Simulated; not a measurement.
# ThS under changes of volume

One of the cells (23.389 Å³/atom); the others are scaled copies at fixed shape and fractional positions:

```
Th S
1.0
     0.00000    2.85982    2.85982
     2.85982    0.00000    2.85982
     2.85982    2.85982    0.00000
Th S
1 1
Direct
  0.00000 0.00000 0.00000
  0.50000 0.50000 0.50000
```

* Program: an electronic-structure code
* Functional: PBE
* Potentials or basis: built-in PAW
* Cutoff: 420 eV (not typed: the program's choice for these potentials)
* k mesh: 8 × 8 × 8
* Occupations: fermi-dirac, width 0.05 eV
* Spin: no spin polarisation

| volume (Å³/atom) | energy over the lowest point (meV/atom) | pressure (GPa) |
| --- | --- | --- |
| 22.013 | 32.50 | 8.1 |
| 22.472 | 13.70 | 5.1 |
| 22.931 | ? | ? |
| 23.389 | 0.00 | -0.1 |
| 23.848 | 3.50 | -2.3 |
| 24.306 | 12.95 | -4.2 |

Q: What does the run at 22.931 Å³/atom give?

A: Energy over the lowest point 3.15 meV/atom; pressure 2.4 GPa.

Worked out: A Birch-Murnaghan fit of order 3 (a polynomial in V^(-2/3)) to the other rows has its minimum at 23.37 Å³/atom with B0 = V·E''(V) = 119 GPa and B' = 4.4. It gives 3.15 meV/atom at 22.931 Å³/atom, against the run's 3.15, and -dE/dV = 2.3 GPa, against 2.4.

Energies are extrapolated to zero smearing.

Run times: 6 timed runs behind this (PBE single point; inputs of 2 atoms) took 0.87 to 1.2 s of wall time each (median 1 s), on 2 threads of Arm Neoverse V1. Launch command: `dft run input.yaml --threads 2 --pin off --max-ram 5120MiB --backend cpu --events-out ev --progress --plain --runs-dir out`. The hosts were shared, so the times are rough. The program was a development build.
